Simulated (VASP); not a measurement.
# Plane-wave cutoff (eV) for one kind of calculation, how far the need varies

VASP 6.6.1, band structure. Wanted: band energies at the path's corners within 0.1 eV; gap on the path within 0.05 eV.

Each entry is the loosest tested value from which on all tighter ones lie within half of the tolerance of the tightest run of that material's series.

| Material | Functional | Band energies at the path's corners: plane-wave cutoff (eV) | Gap on the path: plane-wave cutoff (eV) |
|---|---|---|---|
| ZrSe₂ (P-3m1) | LDA | 230 | ≤ 180 |
| YN (Fm-3m) | TPSS | 400 | 400 |
| SiO₂ (P4_2/mnm) | PBEsol | 400 | 400 |
| BN (sheet) | LDA | 400 | ≤ 320 |
| NaF (Fm-3m) | SCAN | 460 | 460 |
| LiF (Fm-3m) | TB-mBJ | 580 | 580 |

A ≤ means that even the loosest run tried was enough; a > means that the value before the tightest run was still off, so the need isn't settled.

## The tuned input of one series: BN (sheet), band structure

LDA; PAW potentials B, N (LDA set).

INCAR:
```
SYSTEM = BN
ALGO = Normal
DIPOL = 0.5 0.5 0.500
EDIFF = 1E-4
EFERMI = MIDGAP
ENCUT = 400
GGA = CA
GGA_COMPAT = .FALSE.
IDIPOL = 3
ISMEAR = 0
LASPH = .TRUE.
LCHARG = .FALSE.
LDIPOL = .TRUE.
LREAL = .FALSE.
LWAVE = .FALSE.
NBANDS = 6
NELM = 120
NELMDL = -8
PREC = Normal
SIGMA = 0.03
```

KPOINTS:
```
Automatic mesh
0
Gamma
  6 6 1
  0 0 0
```

KPOINTS_OPT:
```
path GMKGALHA,LM,KH
5
line-mode
reciprocal
 0.0000000000  0.0000000000  0.0000000000  G
 0.5000000000  0.5000000000  0.0000000000  M

 0.5000000000  0.5000000000  0.0000000000  M
 0.3333333333  0.0000000000  0.0000000000  K

 0.3333333333  0.0000000000  0.0000000000  K
 0.0000000000  0.0000000000  0.0000000000  G

 0.0000000000  0.0000000000  0.0000000000  G
 0.0000000000  0.0000000000 -0.5000000000  A

 0.0000000000  0.0000000000 -0.5000000000  A
 0.5000000000  0.5000000000 -0.5000000000  L

 0.5000000000  0.5000000000 -0.5000000000  L
 0.3333333333  0.0000000000 -0.5000000000  H

 0.3333333333  0.0000000000 -0.5000000000  H
 0.0000000000  0.0000000000 -0.5000000000  A

 0.5000000000  0.5000000000 -0.5000000000  L
 0.5000000000  0.5000000000  0.0000000000  M

 0.3333333333  0.0000000000  0.0000000000  K
 0.3333333333  0.0000000000 -0.5000000000  H
```

POSCAR:
```
BN
1.0
    2.5022435663      0.0000000000      0.0000000000
    3.7533653496      2.1670064949      0.0000000000
    0.0000000000      0.0000000000     16.0024561708
B N
1 1
Direct
    0.0000000000      0.0000000000      0.5000767436
    1.0000000000      0.6666666667      0.4999232564
```

Commands:
```
cat potpaw_LDA.64/B/POTCAR potpaw_LDA.64/N/POTCAR > POTCAR
mpirun -np 1 vasp_std > vasp.out
```

Wall times: PBEsol relaxation (6 atoms), 19 min on one MPI rank; TB-mBJ relaxation (2 atoms), 22 min on one MPI rank; LDA relaxation (2 atoms), 23 min on one MPI rank; LDA relaxation with spin-orbit coupling (3 atoms), 31 min on 2 MPI ranks; SCAN relaxation (2 atoms), 34 min on one MPI rank; TPSS relaxation (2 atoms), 56 min on one MPI rank. They ran on various Intel Xeon processors. Each time covers all that its run computed. The hosts were shared with other jobs, which can slow a run.
